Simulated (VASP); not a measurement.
**HoAg under changes of volume**

One of the cells (23.795 Å³/atom); the others are scaled copies at fixed shape and fractional positions:

```
Ho Ag
1.0
     3.62384    0.00000    0.00000
     0.00000    3.62384    0.00000
     0.00000    0.00000    3.62384
Ho Ag
1 1
Cartesian
  1.8119 1.8119 1.8119
  0.0000 0.0000 0.0000
```

| Item | Value |
| --- | --- |
| Program | VASP 6.6.1 |
| Functional | PBE |
| Potentials or basis | VASP PAW PBE potentials, release 64 (Ho, Ag) |
| Cutoff | 520 eV |
| k mesh | 7 × 7 × 7 |
| Occupations | fermi-dirac, width 0.05 eV |
| Spin | collinear spin, ferromagnetic start |
| Starting moments | [4.0, 0.0] μB |

| volume (Å³/atom) | energy over the lowest point (meV/atom) | pressure (GPa) |
| --- | --- | --- |
| 21.928 | 73.82 | 8.7 |
| 22.395 | 50.80 | 7.0 |
| 22.861 | ? | ? |
| 23.795 | 9.14 | 2.7 |
| 24.261 | 2.94 | 1.5 |
| 24.728 | 0.00 | 0.5 |

**Question.** What does the run at 22.861 Å³/atom give?

**Answer.** Energy over the lowest point 32.63 meV/atom; pressure 5.4 GPa.

Worked out: A Birch-Murnaghan fit of order 3 (a polynomial in V^(-2/3)) to the other rows has its minimum at 24.96 Å³/atom, just outside them, with B0 = V·E''(V) = 51 GPa and B' = 4.3. It gives 32.69 meV/atom at 22.861 Å³/atom, against the run's 32.63, and -dE/dV = 5.5 GPa, against 5.4.

Energies are extrapolated to zero smearing.

Caveats: the magnetic or orbital state may not be the lowest; without U or exact exchange the f levels are misplaced, which can close gaps and shift moments and volumes.

Time and hardware: 6 timed runs behind this (PBE equation of state; inputs of 2 atoms) took 89 s to 1.9 min of wall time each (median 97 s), on one MPI rank of AMD EPYC 7R13 (Zen 3). Launch command: `mpirun -np 1 vasp_std > vasp.out`. The hosts were shared, so the times are rough.
